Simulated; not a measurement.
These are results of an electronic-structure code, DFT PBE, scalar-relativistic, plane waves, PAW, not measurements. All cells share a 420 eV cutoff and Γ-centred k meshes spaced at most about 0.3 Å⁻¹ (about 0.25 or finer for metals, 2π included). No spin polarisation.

All energies are static (0 K, no zero-point motion).

Two forms of Rb₆O were relaxed alike.

A. Space group P6_3/m (No. 176), hexagonal, a = 8.466 Å, c = 30.577 Å. Rb on a site of symmetry 1 is surrounded by 1 O at 2.73 Å, 4 Rb at 3.99–4.06 Å, 1 Rb at 4.94 Å and 8 Rb at 5.21–5.56 Å; around Rb on a site of symmetry m lie 2 O at 2.85 Å, 2 Rb at 3.62 Å and 4 Rb at 4.05–4.06 Å; around Rb on a site of symmetry -3 lie 6 Rb at 4.91 Å and 6 Rb at 5.21 Å; Rb on a site of symmetry 3 has 12 Rb at 4.91–5.25 Å; O is surrounded by 6 Rb at 2.73–2.85 Å.

B. Space group Im-3m (No. 229), cubic, a = 9.810 Å. Rb has 1 O at 2.79 Å, 4 Rb at 3.95 Å and 1 Rb at 4.22 Å; around O lie 6 Rb at 2.79 Å.

Question: Which would you expect to be lower, and how large is the difference?

Answer: A is lower, by 25 meV/atom. A has space group P6_3/m (No. 176), 67.8 Å³/atom and no gap on its mesh; B has space group Im-3m (No. 229), 67.4 Å³/atom and no gap. Origin: A, reached from a Materials Project cell; B, invented.

The k mesh leaves some 4 meV/atom of noise in the energy of each metallic cell. A magnetic state wasn't ruled out in cells without spin, among them P6_3/m, Im-3m. Cells relaxed within their symmetry can be saddle points.
